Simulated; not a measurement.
LaTe:

```
La Te
1.0
     0.00000    3.21800    3.21800
     3.21800    0.00000    3.21800
     3.21800    3.21800    0.00000
La Te
1 1
Direct
  0.00000 0.00000 0.00000
  0.50000 0.50000 0.50000
```

| Quantity | Value |
| --- | --- |
| Program | unnamed code |
| Task | relaxation of cell and atoms |
| Functional | RPBE |
| Dispersion | D3(BJ) |
| Potentials or basis | built-in PAW |
| Cutoff | 420 eV (not typed: the program's choice for these potentials) |
| k mesh | 7 × 7 × 7 |
| Occupations | fermi-dirac, width 0.05 eV |
| Spin | no spin polarisation |

At the start: volume 33.32 Å³/atom.

Question: How do energy, volume and symmetry change on relaxing?

Answer: It ends after 7 steps and the volume is 26.03 Å³/atom (-21.9 %); space group Fm-3m (No. 225, to 0.05 Å).

The path:
| step | energy change (eV) | largest force (eV/Å) | volume (Å³) |
| --- | --- | --- | --- |
| 1 | 0.0000 | 0.0000 | 66.65 |
| 2 | -0.7512 | 0.0000 | 57.37 |
| 3 | -0.8474 | 0.0000 | 49.13 |
| 4 | -0.9081 | 0.0000 | 52.54 |
| 5 | -0.9097 | 0.0000 | 52.10 |
| 6 | -0.9097 | 0.0000 | 52.05 |
| 7 | -0.9082 | 0.0000 | 52.05 |

Final structure:
```yaml
crystal:
  lattice:
    - [0.00000, 2.96349, 2.96349]
    - [2.96349, 0.00000, 2.96349]
    - [2.96349, 2.96349, 0.00000]
  atoms:
    - { symbol: La, position: [0.00000, 0.00000, 0.00000] }
    - { symbol: Te, position: [0.50000, 0.50000, 0.50000] }
```

Caveat: the volume moved by over 15 %; the plane-wave basis is chosen anew once the cell has moved, so the energies of steps on either side of that aren't comparable; the volume moved by -22 % from the deposited cell, more than functionals usually miss; the PAW data sets come from PBE, with cores solved anew for the run's functional, which leaves a small shift of forces and pressure.

Run time: the RPBE+D3(BJ) cell relaxation behind this (2 atoms in its input) took 3.1 s of wall time on 2 threads of Intel Xeon 6975P-C (Granite Rapids), with a peak memory of 0.43 GiB. Launch command: `dft run input.yaml --threads 2 --pin off --max-ram 5632MiB --backend cpu --events-out ev --progress --plain --runs-dir out`. The host was shared, and the program was a development build.
